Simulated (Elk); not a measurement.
Files that Elk wrote for TiPt$_{3}$, in atomic units. The calculation used Elk 11.2.3 with local patches, DFT, PBE, all-electron APW+lo, Dirac cores, scalar-relativistic bands.

```xyz
4
Lattice="3.9245 0.0000 0.0000 0.0000 3.9245 0.0000 0.0000 0.0000 3.9245" Properties=species:S:1:pos:R:3 pbc="T T T"
Ti    0.0000    0.0000    0.0000
Pt    1.9623    1.9623    0.0000
Pt    1.9623    0.0000    1.9623
Pt    0.0000    1.9623    1.9623
```

Structure from Materials Project entry mp-12107 (possibly hypothetical), not relaxed further.

The runs use a Γ-centred 9×9×9 k mesh, Fermi–Dirac smearing of 0.0816 eV, R·Kmax = 8 on the mean sphere radius, lmax = 10, no spin polarisation; no run of a second program bears this one out, and levels, gaps and moments can depend on Elk's basis and start.

LINENGY.OUT

```
Species : 1 (Ti), atom : 1
 APW functions :
  l = 0, energy derivative = 0 :   0.1500000000    
  l = 1, energy derivative = 0 :   0.1500000000    
  l = 2, energy derivative = 0 :   0.1500000000    
  l = 3, energy derivative = 0 :   0.1500000000    
  l = 4, energy derivative = 0 :   0.1500000000    
  l = 5, energy derivative = 0 :   0.1500000000    
  l = 6, energy derivative = 0 :   0.1500000000    
  l = 7, energy derivative = 0 :   0.1500000000    
  l = 8, energy derivative = 0 :   0.1500000000    
  l = 9, energy derivative = 0 :   0.1500000000    
  l = 10, energy derivative = 0 :   0.1500000000    
 local-orbital functions :
  l.o. = 1, l = 0, energy derivative = 0 :   0.1500000000    
  l.o. = 1, l = 0, energy derivative = 1 :   0.1500000000    
  l.o. = 2, l = 1, energy derivative = 0 :   0.1500000000    
  l.o. = 2, l = 1, energy derivative = 1 :   0.1500000000    
  l.o. = 3, l = 2, energy derivative = 0 :   0.1500000000    
  l.o. = 3, l = 2, energy derivative = 1 :   0.1500000000    
  l.o. = 4, l = 0, energy derivative = 0 :   0.1500000000    
  l.o. = 4, l = 0, energy derivative = 0 :   -1.662173158    
  l.o. = 5, l = 1, energy derivative = 0 :   0.1500000000    
  l.o. = 5, l = 1, energy derivative = 0 :  -0.7750114392    
  l.o. = 6, l = 2, energy derivative = 0 :   0.1500000000    
  l.o. = 6, l = 2, energy derivative = 1 :   0.1500000000    
  l.o. = 6, l = 2, energy derivative = 2 :   0.1500000000    
Species : 2 (Pt), atom : 1
 APW functions :
  l = 0, energy derivative = 0 :   0.1500000000    
  l = 1, energy derivative = 0 :   0.1500000000    
  l = 2, energy derivative = 0 :   0.1500000000    
  l = 3, energy derivative = 0 :   0.1500000000    
  l = 4, energy derivative = 0 :   0.1500000000    
  l = 5, energy derivative = 0 :   0.1500000000    
  l = 6, energy derivative = 0 :   0.1500000000    
  l = 7, energy derivative = 0 :   0.1500000000    
  l = 8, energy derivative = 0 :   0.1500000000    
  l = 9, energy derivative = 0 :   0.1500000000    
  l = 10, energy derivative = 0 :   0.1500000000    
 local-orbital functions :
  l.o. = 1, l = 0, energy derivative = 0 :   0.1500000000    
  l.o. = 1, l = 0, energy derivative = 1 :   0.1500000000    
  l.o. = 2, l = 1, energy derivative = 0 :   0.1500000000    
  l.o. = 2, l = 1, energy derivative = 1 :   0.1500000000    
  l.o. = 3, l = 2, energy derivative = 0 :   0.1500000000    
  l.o. = 3, l = 2, energy derivative = 1 :   0.1500000000    
  l.o. = 4, l = 3, energy derivative = 0 :   0.1500000000    
  l.o. = 4, l = 3, energy derivative = 1 :   0.1500000000    
  l.o. = 5, l = 3, energy derivative = 0 :   0.1500000000    
  l.o. = 5, l = 3, energy derivative = 0 :   -2.009062563    
  l.o. = 6, l = 1, energy derivative = 0 :   0.1500000000    
  l.o. = 6, l = 1, energy derivative = 0 :   -1.481255613    
  l.o. = 7, l = 2, energy derivative = 0 :   0.1500000000    
  l.o. = 7, l = 2, energy derivative = 0 :   0.4313651647    
  l.o. = 8, l = 3, energy derivative = 0 :   0.1500000000    
  l.o. = 8, l = 3, energy derivative = 1 :   0.1500000000    
  l.o. = 8, l = 3, energy derivative = 2 :   0.1500000000    
Species : 2 (Pt), atom : 2
 APW functions :
  l = 0, energy derivative = 0 :   0.1500000000    
  l = 1, energy derivative = 0 :   0.1500000000    
  l = 2, energy derivative = 0 :   0.1500000000    
  l = 3, energy derivative = 0 :   0.1500000000    
  l = 4, energy derivative = 0 :   0.1500000000    
  l = 5, energy derivative = 0 :   0.1500000000    
  l = 6, energy derivative = 0 :   0.1500000000    
  l = 7, energy derivative = 0 :   0.1500000000    
  l = 8, energy derivative = 0 :   0.1500000000    
  l = 9, energy derivative = 0 :   0.1500000000    
  l = 10, energy derivative = 0 :   0.1500000000    
 local-orbital functions :
  l.o. = 1, l = 0, energy derivative = 0 :   0.1500000000    
  l.o. = 1, l = 0, energy derivative = 1 :   0.1500000000    
  l.o. = 2, l = 1, energy derivative = 0 :   0.1500000000    
  l.o. = 2, l = 1, energy derivative = 1 :   0.1500000000    
  l.o. = 3, l = 2, energy derivative = 0 :   0.1500000000    
  l.o. = 3, l = 2, energy derivative = 1 :   0.1500000000    
  l.o. = 4, l = 3, energy derivative = 0 :   0.1500000000    
  l.o. = 4, l = 3, energy derivative = 1 :   0.1500000000    
  l.o. = 5, l = 3, energy derivative = 0 :   0.1500000000    
  l.o. = 5, l = 3, energy derivative = 0 :   -2.009062563    
  l.o. = 6, l = 1, energy derivative = 0 :   0.1500000000    
  l.o. = 6, l = 1, energy derivative = 0 :   -1.481255613    
  l.o. = 7, l = 2, energy derivative = 0 :   0.1500000000    
  l.o. = 7, l = 2, energy derivative = 0 :   0.4313651647    
  l.o. = 8, l = 3, energy derivative = 0 :   0.1500000000    
  l.o. = 8, l = 3, energy derivative = 1 :   0.1500000000    
  l.o. = 8, l = 3, energy derivative = 2 :   0.1500000000    
Species : 2 (Pt), atom : 3
 APW functions :
  l = 0, energy derivative = 0 :   0.1500000000    
  l = 1, energy derivative = 0 :   0.1500000000    
  l = 2, energy derivative = 0 :   0.1500000000    
  l = 3, energy derivative = 0 :   0.1500000000    
  l = 4, energy derivative = 0 :   0.1500000000    
  l = 5, energy derivative = 0 :   0.1500000000    
  l = 6, energy derivative = 0 :   0.1500000000    
  l = 7, energy derivative = 0 :   0.1500000000    
  l = 8, energy derivative = 0 :   0.1500000000    
  l = 9, energy derivative = 0 :   0.1500000000    
  l = 10, energy derivative = 0 :   0.1500000000    
 local-orbital functions :
  l.o. = 1, l = 0, energy derivative = 0 :   0.1500000000    
  l.o. = 1, l = 0, energy derivative = 1 :   0.1500000000    
  l.o. = 2, l = 1, energy derivative = 0 :   0.1500000000    
  l.o. = 2, l = 1, energy derivative = 1 :   0.1500000000    
  l.o. = 3, l = 2, energy derivative = 0 :   0.1500000000    
  l.o. = 3, l = 2, energy derivative = 1 :   0.1500000000    
  l.o. = 4, l = 3, energy derivative = 0 :   0.1500000000    
  l.o. = 4, l = 3, energy derivative = 1 :   0.1500000000    
  l.o. = 5, l = 3, energy derivative = 0 :   0.1500000000    
  l.o. = 5, l = 3, energy derivative = 0 :   -2.009062563    
  l.o. = 6, l = 1, energy derivative = 0 :   0.1500000000    
  l.o. = 6, l = 1, energy derivative = 0 :   -1.481255613    
  l.o. = 7, l = 2, energy derivative = 0 :   0.1500000000    
  l.o. = 7, l = 2, energy derivative = 0 :   0.4313651647    
  l.o. = 8, l = 3, energy derivative = 0 :   0.1500000000    
  l.o. = 8, l = 3, energy derivative = 1 :   0.1500000000    
  l.o. = 8, l = 3, energy derivative = 2 :   0.1500000000
```

EVALCORE.OUT

```
Species :    1 (Ti), atom :    1
 n =  1, l =  0, k =  1 :   -178.2678377    
 n =  2, l =  0, k =  1 :   -19.10674586    
 n =  2, l =  1, k =  1 :   -15.84157417    
 n =  2, l =  1, k =  2 :   -15.62948988    
Species :    2 (Pt), atom :    1
 n =  1, l =  0, k =  1 :   -2877.497046    
 n =  2, l =  0, k =  1 :   -504.6566178    
 n =  2, l =  1, k =  1 :   -483.5879316    
 n =  2, l =  1, k =  2 :   -420.0380085    
 n =  3, l =  0, k =  1 :   -118.1088244    
 n =  3, l =  1, k =  1 :   -108.6690636    
 n =  3, l =  1, k =  2 :   -94.69781088    
 n =  3, l =  2, k =  2 :   -79.01318742    
 n =  3, l =  2, k =  3 :   -76.00237048    
 n =  4, l =  0, k =  1 :   -24.94160777    
 n =  4, l =  1, k =  1 :   -20.93866063    
 n =  4, l =  1, k =  2 :   -17.61123390    
 n =  4, l =  2, k =  2 :   -11.06399521    
 n =  4, l =  2, k =  3 :   -10.44524473    
 n =  5, l =  0, k =  1 :   -3.167005585    
Species :    2 (Pt), atom :    2
 n =  1, l =  0, k =  1 :   -2877.497046    
 n =  2, l =  0, k =  1 :   -504.6566178    
 n =  2, l =  1, k =  1 :   -483.5879316    
 n =  2, l =  1, k =  2 :   -420.0380085    
 n =  3, l =  0, k =  1 :   -118.1088244    
 n =  3, l =  1, k =  1 :   -108.6690636    
 n =  3, l =  1, k =  2 :   -94.69781088    
 n =  3, l =  2, k =  2 :   -79.01318742    
 n =  3, l =  2, k =  3 :   -76.00237048    
 n =  4, l =  0, k =  1 :   -24.94160777    
 n =  4, l =  1, k =  1 :   -20.93866063    
 n =  4, l =  1, k =  2 :   -17.61123390    
 n =  4, l =  2, k =  2 :   -11.06399521    
 n =  4, l =  2, k =  3 :   -10.44524473    
 n =  5, l =  0, k =  1 :   -3.167005585    
Species :    2 (Pt), atom :    3
 n =  1, l =  0, k =  1 :   -2877.497046    
 n =  2, l =  0, k =  1 :   -504.6566178    
 n =  2, l =  1, k =  1 :   -483.5879316    
 n =  2, l =  1, k =  2 :   -420.0380085    
 n =  3, l =  0, k =  1 :   -118.1088244    
 n =  3, l =  1, k =  1 :   -108.6690636    
 n =  3, l =  1, k =  2 :   -94.69781088    
 n =  3, l =  2, k =  2 :   -79.01318742    
 n =  3, l =  2, k =  3 :   -76.00237048    
 n =  4, l =  0, k =  1 :   -24.94160777    
 n =  4, l =  1, k =  1 :   -20.93866063    
 n =  4, l =  1, k =  2 :   -17.61123390    
 n =  4, l =  2, k =  2 :   -11.06399521    
 n =  4, l =  2, k =  3 :   -10.44524473    
 n =  5, l =  0, k =  1 :   -3.167005585
```

EFG.OUT

```
(electric field gradient tensor is in Cartesian coordinates)
Species :    1 (Ti), atom :    1
 EFG tensor :
  0.3388425692E-16 -0.5510463245E-16 -0.5513328060E-16
 -0.5510463245E-16 -0.7882322569E-16 -0.1604657798E-16
 -0.5513328060E-16 -0.1604657798E-16  0.4493896877E-16
 trace :   0.1047705890E-29
 eigenvalues :
 -0.1101879216E-15  0.1129857746E-16  0.9888934417E-16
Species :    2 (Pt), atom :    1
 EFG tensor :
 -0.4655555772     -0.3530299453E-16  0.6420660098E-16
 -0.3530299453E-16 -0.4655555772      0.1237545211E-16
  0.6420660098E-16  0.1237545211E-16  0.9311111545    
 trace :   0.2109423747E-14
 eigenvalues :
 -0.4655555772     -0.4655555772      0.9311111545    
Species :    2 (Pt), atom :    2
 EFG tensor :
 -0.4655555772      0.1708563837E-15 -0.2012211291E-16
  0.1708563837E-15  0.9311111545     -0.2989938211E-15
 -0.2012211291E-16 -0.2989938211E-15 -0.4655555772    
 trace :  -0.2065014826E-13
 eigenvalues :
 -0.4655555772     -0.4655555772      0.9311111545    
Species :    2 (Pt), atom :    3
 EFG tensor :
  0.9311111545      0.2555430388E-15  0.3202537464E-15
  0.2555430388E-15 -0.4655555772     -0.1432239705E-16
  0.3202537464E-15 -0.1432239705E-16 -0.4655555772    
 trace :  -0.2042810365E-13
 eigenvalues :
 -0.4655555772     -0.4655555772      0.9311111545
```

**Question.** The reference level, the Fermi level, lies at 0.47115 Ha. How far below it, in eV, is the 1s level of the first atom?

**Answer.** 4863.7 eV.

Time and hardware: the Elk run behind this (4 atoms in its input) took 5.7 min of wall time on one thread of Arm Neoverse N1. The command was `OMP_NUM_THREADS=1 elk`. The host was shared with other jobs, which can slow a run.
